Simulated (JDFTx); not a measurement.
Here is a JDFTx 1.7.0 (patched build) calculation.

The input MgSc.in:

```
lattice \
    6.7963078642     0.0000000000     0.0000000000 \
    0.0000000000     6.7963078642     0.0000000000 \
    0.0000000000     0.0000000000     6.7963078642
coords-type Lattice
ion Sc     0.5000000000     0.5000000000     0.5000000000 1
ion Mg     0.0000000000     0.0000000000     0.0000000000 1

ion-species pseudo/Sc.upf
ion-species pseudo/Mg.upf
elec-cutoff 42 336
elec-ex-corr gga-PBE
kpoint-folding 7 7 7
elec-smearing Fermi 0.0018374661
elec-n-bands 17
electronic-SCF nIterations 100 energyDiffThreshold 1e-09
electronic-minimize nIterations 30 energyDiffThreshold 1e-7
converge-empty-states yes
forces-output-coords Cartesian

dump-name run.$VAR
dump End Ecomponents EigStats BandEigs Kpoints Forces Stress
```

Potentials or basis: PseudoDojo-SR-PBE-0.5-standard.

Command:

```sh
$ jdftx -c 1 -i MgSc.in -o MgSc.out
```

(1) Estimate the band gap on the k mesh.

(2) Predict the pressure.

## Answers

(1) none (metal or under the smearing width).

(2) 0.0 GPa.

The PBE single point behind this (2 atoms in its input) took 47 s on one thread of Arm Neoverse V2. The host was shared with other jobs, which can slow a run.
